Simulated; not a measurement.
Fe₂GeO₄, space group Fd-3m, a conversion between chain and input file

Computed with an electronic-structure code, Python API.

`fe2geo4.yaml`
```yaml
crystal:
  lattice:
    - [0.0, 4.20635, 4.20635]
    - [4.20635, 0.0, 4.20635]
    - [4.20635, 4.20635, 0.0]
  atoms:
    - { symbol: Fe, position: [0.125, 0.125, 0.125], spin: 2.4 }
    - { symbol: Fe, position: [0.625, 0.125, 0.125], spin: 2.4 }
    - { symbol: Fe, position: [0.125, 0.125, 0.625], spin: 2.4 }
    - { symbol: Fe, position: [0.125, 0.625, 0.125], spin: 2.4 }
    - { symbol: Ge, position: [0.75, 0.75, 0.75] }
    - { symbol: Ge, position: [0.5, 0.5, 0.5] }
    - { symbol: O, position: [0.8716, 0.8716, 0.8716] }
    - { symbol: O, position: [0.8648, 0.3784, 0.3784] }
    - { symbol: O, position: [0.8716, 0.8716, 0.3852] }
    - { symbol: O, position: [0.3784, 0.8648, 0.3784] }
    - { symbol: O, position: [0.3852, 0.8716, 0.8716] }
    - { symbol: O, position: [0.3784, 0.3784, 0.3784] }
    - { symbol: O, position: [0.8716, 0.3852, 0.8716] }
    - { symbol: O, position: [0.3784, 0.3784, 0.8648] }
magnetization:
  spin_polarized: true
kpoints:
  mp_grid: { kspacing: 0.3 }
hamiltonian:
  xc: lda
scf:
  occupations: { method: fermi_dirac, width: 0.15 }
basis:
  ecutwfc: "16 Ha"
output:
  stress: true
  eigenvalues: true
relax:
  f_tol: 0.01
```

Notebook, run cell by cell (the value of a cell's last expression is shown):

**Cell 1**
```python
import dft
```

**Cell 2**
```python
job = dft.Calculation.from_yaml("fe2geo4.yaml")
print(job.to_python())
```
Output:
```text
(
    az.Lattice.of(((0.0, 4.20635, 4.20635), (4.20635, 0.0, 4.20635), (4.20635, 4.20635, 0.0)))
    .atom("Fe", (0.125, 0.125, 0.125), moment=2.4)
    .atom("Fe", (0.625, 0.125, 0.125), moment=2.4)
    .atom("Fe", (0.125, 0.125, 0.625), moment=2.4)
    .atom("Fe", (0.125, 0.625, 0.125), moment=2.4)
    .atom("Ge", (0.75, 0.75, 0.75))
    .atom("Ge", (0.5, 0.5, 0.5))
    .atom("O", (0.8716, 0.8716, 0.8716))
    .atom("O", (0.8648, 0.3784, 0.3784))
    .atom("O", (0.8716, 0.8716, 0.3852))
    .atom("O", (0.3784, 0.8648, 0.3784))
    .atom("O", (0.3852, 0.8716, 0.8716))
    .atom("O", (0.3784, 0.3784, 0.3784))
    .atom("O", (0.8716, 0.3852, 0.8716))
    .atom("O", (0.3784, 0.3784, 0.8648))
    .calculation()
    .basis(cutoff=435.382179935808)
    .kpoints(spacing=0.3)
    .functional("lda")
    .spin("collinear")
    .occupations(method="fermi_dirac", width=0.15)
    .relax(force_tolerance=0.01)
    .stress()
    .band_table(publish=True)
)
```

The input is only written out: it wasn't run, and its settings aren't tested.

Cost: the run behind this (14 atoms in its input) needed 0.5 s (wall time) on one thread of Arm Neoverse V1. The host was shared, so the time is rough. The program was a development build.
